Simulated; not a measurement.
This script for a convergence test of the k-point mesh of TlIO₃, space group Pm-3m with the program, Python API holds a mistake.

Contents of `POSCAR`:
```text
TlIO3
1.0
   4.24966700    0.00000000    0.00000000
   0.00000000    4.24966700    0.00000000
   0.00000000    0.00000000    4.24966700
Tl I O
1 1 3
Direct
   0.00000000    0.00000000    0.00000000
   0.50000000    0.50000000    0.50000000
   0.50000000    0.00000000    0.50000000
   0.50000000    0.50000000    0.00000000
   0.00000000    0.50000000    0.50000000
```

Script `run_kconv.py`:
```python
"""k-point test for TlIO3."""

import warnings

import dft as az
from ase.io import read
import matplotlib.pyplot as plt

warnings.simplefilter("ignore", az.DeckWarning)

atoms = read("POSCAR", format="vasp")
tlio3 = az.Crystal.from_ase(atoms)

model = (
    tlio3.calculation()
    .mixing("anderson", ndim=8, beta=0.6)
    .eigensolver("davidson", full_accuracy=True)
    .occupations(az.OccupationsMethod.FIXED)  # no smearing
    .basis(31 * az.Ry)
    .functional(az.Functional.LDA)
    .band_table()  # levels at the mesh points
)

rows = []
for value in [(2, 2, 2), (3, 3, 3), (4, 4, 4), (5, 5, 5), (7, 7, 7)]:
    data = model.kpoints(*value).run(threads=1).report
    rows.append((value, data["free_energy_ev"] / len(data["lattice"]["sites"]), data["n_iterations"], data["gap_by_band_count_ev"], data["n_kpoints"]))

print("        mesh   F/atom (eV)    iterations  gap by band count (eV)      k-points")
for row in rows:
    print(f"{str(row[0]):>12s}  {row[1]:12.5f}  {row[2]:12d}  {row[3]:22.3f}  {row[4]:12d}")

# the last row is the reference
for row in rows[:-1]:
    shift = 1000 * (row[1] - rows[-1][1])
    print(f"{row[0]}: {shift:+.2f} meV/atom" + ("  (within 1 meV)" if abs(shift) < 1 else ""))
plt.figure(figsize=(4.5, 3))
plt.plot([str(row[0]) for row in rows], [1000 * (row[1] - rows[-1][1]) for row in rows], "o-")
plt.xlabel("mesh")
plt.ylabel("F - F(last) (meV/atom)")
plt.tight_layout()
plt.savefig("kconv.png", dpi=100)
```

```console
$ python run_kconv.py
RunWarning: iter 1: σ=0 fill of 24 bands saw a band overlap (occupied 9.1712 eV > unoccupied 8.5341 eV) — on an unconverged iterate often a transient of an unconverged empty band; one that stands at [...]
RunWarning: a fill by count may have filled part of one level: at k-index 3 the highest filled band, 8.454870 eV, and the lowest empty band, 8.454870 eV, stand 1.776e-15 eV apart, within the solve's [...]
RunWarning: the bands overlap at the fill by count (24 filled at each k-point of a channel): the highest filled level, 9.156035 eV at k-index 2, stands 0.7012 eV over the lowest empty one, 8.454870 [...]
        mesh   F/atom (eV)    iterations  gap by band count (eV)      k-points
   (2, 2, 2)   -4032.08374             7                  -0.701             4
   (3, 3, 3)   -4032.54654             7                   2.243             4
   (4, 4, 4)   -4032.43468             7                  -0.501            10
   (5, 5, 5)   -4032.48528             7                   1.088            10
   (7, 7, 7)   -4032.47652             7                   0.642            20
(2, 2, 2): +392.78 meV/atom
(3, 3, 3): -70.02 meV/atom
(4, 4, 4): +41.84 meV/atom
(5, 5, 5): -8.75 meV/atom
```
(Warnings from the package without file and line, shortened, repeats left out.)

No error stopped it. What is wrong with the input all the same?

The fault: fixed occupations, though the bands overlap at this level of theory. Mended:

```diff
--- before
+++ after
@@ -17,6 +17,5 @@
     .eigensolver("davidson", full_accuracy=True)
-    .occupations(az.OccupationsMethod.FIXED)  # no smearing
+    .occupations("fermi_dirac", width=0.1)  # the run then minimises F = E - TS
     .basis(31 * az.Ry)
     .functional(az.Functional.LDA)
-    .band_table()  # levels at the mesh points
 )
@@ -26,7 +25,7 @@
     data = model.kpoints(*value).run(threads=1).report
-    rows.append((value, data["free_energy_ev"] / len(data["lattice"]["sites"]), data["n_iterations"], data["gap_by_band_count_ev"], data["n_kpoints"]))
+    rows.append((value, data["free_energy_ev"] / len(data["lattice"]["sites"]), data["n_iterations"], data["n_kpoints"]))
 
-print("        mesh   F/atom (eV)    iterations  gap by band count (eV)      k-points")
+print("        mesh   F/atom (eV)    iterations      k-points")
 for row in rows:
-    print(f"{str(row[0]):>12s}  {row[1]:12.5f}  {row[2]:12d}  {row[3]:22.3f}  {row[4]:12d}")
+    print(f"{str(row[0]):>12s}  {row[1]:12.5f}  {row[2]:12d}  {row[3]:12d}")
```

After the fix:

Output of `python run_kconv.py`:
```text
        mesh   F/atom (eV)    iterations      k-points
   (2, 2, 2)   -4032.14762             7             4
   (3, 3, 3)   -4032.54654             7             4
   (4, 4, 4)   -4032.44358             7            10
   (5, 5, 5)   -4032.48533             7            10
   (7, 7, 7)   -4032.47675             7            20
(2, 2, 2): +329.13 meV/atom
(3, 3, 3): -69.79 meV/atom
(4, 4, 4): +33.17 meV/atom
(5, 5, 5): -8.58 meV/atom
```

What to keep in mind:
- Spin-orbit coupling, which matters for elements this heavy, is left out.
- The structure comes from a database of computed cells and needn't be a stable or known phase.
- Shifts are counted from the finest mesh, which is itself no proven limit.
- Wall time of the script: 14 s on 1 thread of Arm Neoverse V2, with other jobs on the host, peak memory 0.47 GiB.

(Lines on the test bed's own set-up are left out of the output.)
